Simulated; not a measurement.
# Generalised stacking fault in Zr2N

Level of theory: DFT PBEsol, scalar-relativistic, plane waves, PAW. Cutoff 420 eV, Γ-centred 9×14×5 k-points, Gaussian smearing of 0.15 eV. No spin polarisation. Energies are free energies at this smearing, counted from the undisturbed cell; pressure is positive in compression.

The undisturbed cell (relaxed at this level; with this scan's settings it stands at -0.1 GPa; it needn't be the usual structure):

```
Zr N
1.0
     0.00000   -5.37005    0.00000
     0.00000    0.00000   -3.27262
    10.74010    0.00000    0.00000
Zr N
8 4
Direct
  0.70375 0.00000 0.09718
  0.70375 0.00000 0.59718
  0.29625 0.00000 0.30092
  0.29625 0.00000 0.80092
  0.79625 0.50000 0.34718
  0.79625 0.50000 0.84718
  0.20375 0.50000 0.05092
  0.20375 0.50000 0.55092
  0.00000 0.00000 0.94905
  0.00000 0.00000 0.44905
  0.50000 0.50000 0.19905
  0.50000 0.50000 0.69905
```

The cut lies on the cell's a–b face, a (1 0 0) plane (indices in the standard cell, whose axes needn't be the Cartesian ones shown) of area 17.57 Å², between layers 1.09 Å apart. Vector c is tilted by f times 0·a + 1·b (length 3.273 Å) with the atoms' Cartesian places fixed: one unrelaxed fault a cell. The cell is metallic on the mesh throughout.

| f | γ (mJ/m²) |
| --- | --- |
| 0.0000 | 0 |
| 0.1000 | 436 |
| 0.2000 | 1712 |
| 0.4000 | 5293 |

Problem. Predict the shear traction, the slope of γ along the slip (GPa) at each point.

Solution.
```tsv
f	shear traction, the slope of γ along the slip (GPa)
0.0000	0.0
0.1000	26.7
0.2000	49.8
0.4000	44.1
```

Cost: 4 runs of about 28 core-minutes in all, on Arm Neoverse V1 (shared hosts).